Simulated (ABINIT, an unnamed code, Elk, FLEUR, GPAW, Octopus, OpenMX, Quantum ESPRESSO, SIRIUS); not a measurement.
**AlN: band gap by level of theory**

```cif
data_structure
_symmetry_space_group_name_H-M 'F-43m'
_symmetry_Int_Tables_number 216
_cell_length_a 4.3680
_cell_length_b 4.3680
_cell_length_c 4.3680
_cell_angle_alpha 90.000
_cell_angle_beta 90.000
_cell_angle_gamma 90.000
_cell_volume 83.34
loop_
_atom_site_label
_atom_site_type_symbol
_atom_site_symmetry_multiplicity
_atom_site_Wyckoff_symbol
_atom_site_fract_x
_atom_site_fract_y
_atom_site_fract_z
_atom_site_occupancy
Al1 Al 4 a 0.00000 0.00000 0.00000 1
N1 N 4 d 0.25000 0.25000 0.75000 1
```

Measurements of this composition are mostly on another form, of space group No. 186.

| rung | level | program and potentials | cutoff (eV) | k mesh | task | core time | chip | band gap (eV) | notes |
| --- | --- | --- | --- | --- | --- | --- | --- | --- | --- |
| GGA | PBEsol | unnamed code, all-electron LAPW, scalar-relativistic | - | 10 × 10 × 10 | single point | 8.7 s | Arm Neoverse V2 | 3.19 | mesh may miss the edge |
| GGA | PBEint | GPAW, PAW data sets generated for this functional | 800 | 10 × 10 × 10 | band structure | - | AMD EPYC 9R45 Zen 5 | 3.16 | 4 valence electrons an atom on average |
| GGA | PBEsol | Quantum ESPRESSO, GBRV 1.5 PBEsol | 612 | 10 × 10 × 10 | single point | - | AMD EPYC 7R43 Zen 3 | 3.18 | 4 valence electrons an atom on average; mesh may miss the edge |
| GGA | PBE | ABINIT, PseudoDojo NC SR PBE v0.4.1 standard | 952 | 8 × 8 × 8 | single point | - | Arm Neoverse V1 | 3.33 | 4 valence electrons an atom on average; mesh may miss the edge |
| GGA | PBEsol | SIRIUS, PseudoDojo 0.4.1 PBEsol standard (scalar relativistic) | 1152 | 10 × 10 × 10 | single point | - | Arm Neoverse V2 | 3.19 | 4 valence electrons an atom on average |
| GGA | revPBE | GPAW, the program's PAW data sets (release 1.2.1) made for this functional | 800 | 10 × 10 × 10 | band structure | - | Intel Xeon Platinum 8488C Sapphire Rapids | 3.33 | 4 valence electrons an atom on average |
| GGA | BLYP | GPAW, PAW data sets generated for this functional | 800 | 10 × 10 × 10 | band structure | - | AMD EPYC 7B13 Zen 3 | 3.69 | 4 valence electrons an atom on average |
| meta-GGA | rSCAN | GPAW, GPAW PAW data sets (gpaw-data 1.2.1) | 800 | 10 × 10 × 10 | band structure | - | AMD EPYC 9R45 Zen 5 | 3.97 | potentials made for PBE; 4 valence electrons an atom on average |
| GGA | WC | GPAW, PAW data sets generated for this functional | 800 | 10 × 10 × 10 | band structure | - | Intel Xeon Platinum 8375C Ice Lake | 3.21 | 4 valence electrons an atom on average |
| meta-GGA | MS2 | GPAW, GPAW PAW data sets (gpaw-data 1.2.1) | 800 | 10 × 10 × 10 | band structure | - | AMD EPYC 7B13 Zen 3 | 3.64 | potentials made for PBE; 4 valence electrons an atom on average |
| GGA | PBEsol | FLEUR, all-electron, FLAPW | - | 10 × 10 × 10 | single point | - | Arm Neoverse V1 | 3.19 | mesh may miss the edge |
| GGA | PBEsol | Octopus, pseudodojo_pbesol (PseudoDojo 0.4, PBEsol) | - | 10 × 10 × 10 | single point | - | Intel Xeon 6975P-C Granite Rapids | 3.19 | 4 valence electrons an atom on average; mesh may miss the edge |
| GGA | PBE | OpenMX, OpenMX 2013 PBE set, Al7.0-s3p2d2, N6.0-s3p2d2, grid cutoff 400 Ry | - | 11 × 11 × 11 | band structure | - | Arm Neoverse V1 | 3.28 | atomic basis; 4 valence electrons an atom on average; from the band path |
| LDA | LDA | Elk, all-electron APW+lo | - | 10 × 10 × 10 | band structure | - | AMD EPYC 7R43 Zen 3 | 3.24 | - |
| hybrid | PBE0 | unnamed code, PAW datasets made for the crystal | 470 | 8 × 8 × 8 | single point | 6.6 min | Arm Neoverse V2 | 5.28 | 8 valence electrons an atom on average; mesh may miss the edge |
| hybrid | HSE06 | unnamed code, PAW datasets made for the crystal | 470 | 8 × 8 × 8 | single point | 6.9 min | Arm Neoverse V2 | 4.54 | 8 valence electrons an atom on average; mesh may miss the edge |

Times are single runs on shared hosts, so they are rough; meshes, cutoffs and the tasks' sizes weigh on the time. All rows: no spin polarisation. Gaps are the least found on the k mesh or the band path, and a mesh can miss the band edges. Meshes differ between rows, which moves values too. All levels ran on this one cell, unrelaxed unless noted. Meshes are those of the run's cell of 2 atoms unless a note names another. Runs on faulty files, with rough fits or with known faults for this quantity aren't shown. No row holds spin-orbit coupling.

By rung: LDA 3.24; GGA 3.16 to 3.69; meta-GGA 3.64 to 3.97; hybrid 4.54 to 5.28; GGA in atomic bases 3.28 (eV).

The choice of exchange treatment governs the gap of zincblende AlN far more than the choice of code: the PBEsol runs agree within 3.18 to 3.19 eV, while HSE06 gives 4.54 eV and PBE0 5.28 eV. The occupied edge is mainly N 2p and the empty edge has more cation character, as expected for a strongly polar bond. Nonlocal exchange lowers the former relative to the latter and supplies part of the derivative discontinuity missing from semilocal Kohn-Sham gaps. PBE0 lies above HSE06 because it keeps the long-range exchange that HSE06 screens away. The orbital-dependent meta-GGAs mostly open the gap too, but the ladder isn't strictly ordered, since BLYP at 3.69 eV exceeds MS2 at 3.64 eV. The semilocal values are probably well below the true quasiparticle gap. Zincblende AlN is known to have an indirect minimum gap, between Γ and X, so these values don't give the onset of strong direct optical absorption, which lies higher.

Quantum ESPRESSO was version 7.5.
